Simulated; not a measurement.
Crystal: ZnNi.

```
Zn Ni
1.0
     2.90830    0.00000    0.00000
     0.00000    2.90830    0.00000
     0.00000    0.00000    2.90830
Zn Ni
1 1
Direct
  0.50000 0.50000 0.50000
  0.00000 0.00000 0.00000
```

- Program: an electronic-structure code
- Task: relaxation of cell and atoms
- Functional: r2SCAN
- Potentials or basis: built-in PAW
- Cutoff: 500 eV (not typed: the program's choice for these potentials)
- k mesh: 9 × 9 × 9
- Occupations: fermi-dirac, width 0.05 eV
- Spin: collinear spin, ferromagnetic start
- Starting moments: [0.0, 1.0] μB

At the start: volume 12.30 Å³/atom.

Problem. Where does the relaxation end?

Solution. It ends after 7 steps and the volume is 11.58 Å³/atom (-5.8 %); space group Pm-3m (No. 221, to 0.05 Å); moment 0.20 μB per cell.

Step by step:
```tsv
step	energy change (eV)	largest force (eV/Å)	volume (Å³)
1	0.0000	0.0000	24.60
2	-0.0355	0.0000	23.72
3	-0.0425	0.0000	23.10
4	-0.0425	0.0000	23.17
5	-0.0417	0.0000	23.17
6	-0.0417	0.0000	23.16
7	-0.0417	0.0000	23.16
```

Final structure:
```cif
data_structure
_symmetry_space_group_name_H-M 'P 1'
_symmetry_Int_Tables_number 1
_cell_length_a 2.8505
_cell_length_b 2.8505
_cell_length_c 2.8505
_cell_angle_alpha 90.000
_cell_angle_beta 90.000
_cell_angle_gamma 90.000
_cell_volume 23.16
loop_
_atom_site_label
_atom_site_type_symbol
_atom_site_fract_x
_atom_site_fract_y
_atom_site_fract_z
_atom_site_occupancy
Zn1 Zn 0.50000 0.50000 0.50000 1
Ni1 Ni 0.00000 0.00000 0.00000 1
```

Caveat: the magnetic or orbital state may not be the lowest; the plane-wave basis is chosen anew once the cell has moved, so the energies of steps on either side of that aren't comparable; the PAW data sets come from PBE, with cores solved anew for the run's functional, which leaves a small shift of forces and pressure.

The r2SCAN cell relaxation behind this (2 atoms in its input) needed 31 s on 2 threads of Arm Neoverse V2, with a peak memory of 0.4 GiB. The command was `dft run input.yaml --threads 2 --pin off --max-ram 5632MiB --backend cpu --events-out ev --progress --plain --runs-dir out`. The host was shared, so the time is rough. The program was a development build.
